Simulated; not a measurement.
What does the program print for the nuclei with this input?

The cell is a Materials Project structure (computed, not necessarily an observed phase), atoms as given.

```yaml
crystal:
  lattice:
    - [5.4187243117, 0.0, 0.0]
    - [-2.7093621558, 4.69275291, 0.0]
    - [0.0, 0.0, 7.91866]
  atoms:
    - { symbol: Ba, position: [0.0, 0.0, 0.0] }
    - { symbol: Al, position: [0.3333333333, 0.6666666667, 0.702989] }
    - { symbol: Al, position: [0.6666666667, 0.3333333333, 0.297011] }
    - { symbol: Si, position: [0.6666666667, 0.3333333333, 0.716609] }
    - { symbol: Si, position: [0.3333333333, 0.6666666667, 0.283391] }
    - { symbol: O, position: [0.990685, 0.4953425, 0.795151] }
    - { symbol: O, position: [0.5046575, 0.4953425, 0.795151] }
    - { symbol: O, position: [0.5046575, 0.009315, 0.795151] }
    - { symbol: O, position: [0.009315, 0.5046575, 0.204849] }
    - { symbol: O, position: [0.4953425, 0.5046575, 0.204849] }
    - { symbol: O, position: [0.4953425, 0.990685, 0.204849] }
    - { symbol: O, position: [0.3333333333, 0.6666666667, 0.486075] }
    - { symbol: O, position: [0.6666666667, 0.3333333333, 0.513925] }
kpoints:
  mp_grid: { grid: [5, 5, 3] }
scf:
  occupations: { method: fermi_dirac, width: 0.02 }
hamiltonian:
  xc: pbe
  pseudopotentials: { kind: paw }
output:
  forces: true
  stress: true
  populations: true
  efg:
    quadrupole_moments_barn: { Ba: 0.236, Al: 0.1466, O: -0.02558 }
    contact_densities: true
```

```sh
dft run input.yaml --threads 1 --pin off --max-ram 2560MiB --backend cpu --events-out ev --progress --plain --runs-dir out
```

Of the output, the block on the nuclei alone is shown; the set-up, the SCF iterations, energies, forces and stress are cut. One atom of each set with nearly equal values is shown.

```
--- PAW observables at the nuclei: V_zz in 10²¹ V/m², potentials from the cell's mean, atoms counted from 1 ---
  atom   1  Ba V_zz =    +7.649900   η = 0.0000   by run symmetry: allowed   C_q = +43.6538 MHz
            electrostatic potential = -9618.228822 V   contact ρ = 2065449.487237 e/Å³
  atom   2  Al V_zz =    -0.769625   η = 0.0000   by run symmetry: allowed   C_q = -2.7281 MHz
            electrostatic potential = -1227.446901 V   contact ρ = 10079.617420 e/Å³
  atom   4  Si V_zz =    -0.585272   η = 0.0000   by run symmetry: allowed
            electrostatic potential = -1356.499867 V   contact ρ = 12802.130145 e/Å³
  atom   6  O  V_zz =    +5.262273   η = 0.0457   by run symmetry: allowed   C_q = -3.2548 MHz
            electrostatic potential = -620.497768 V   contact ρ = 2154.751159 e/Å³
  atom  12  O  V_zz =    +7.795457   η = 0.0000   by run symmetry: allowed   C_q = -4.8217 MHz
            electrostatic potential = -620.931653 V   contact ρ = 2153.764632 e/Å³
```

Hardware: 1 thread of Arm Neoverse V1 (aarch64; 8 cores open to the job, memory cap 2.5 GiB, no GPU), a shared host with a load of 0.7 a core. Wall time 14 s, CPU time 14 s, peak memory 0.55 GiB.

Without spin–orbit coupling (the program notes it for Ba) the gradients can shift by some per cent, and by up to a factor of two, as the program warns.
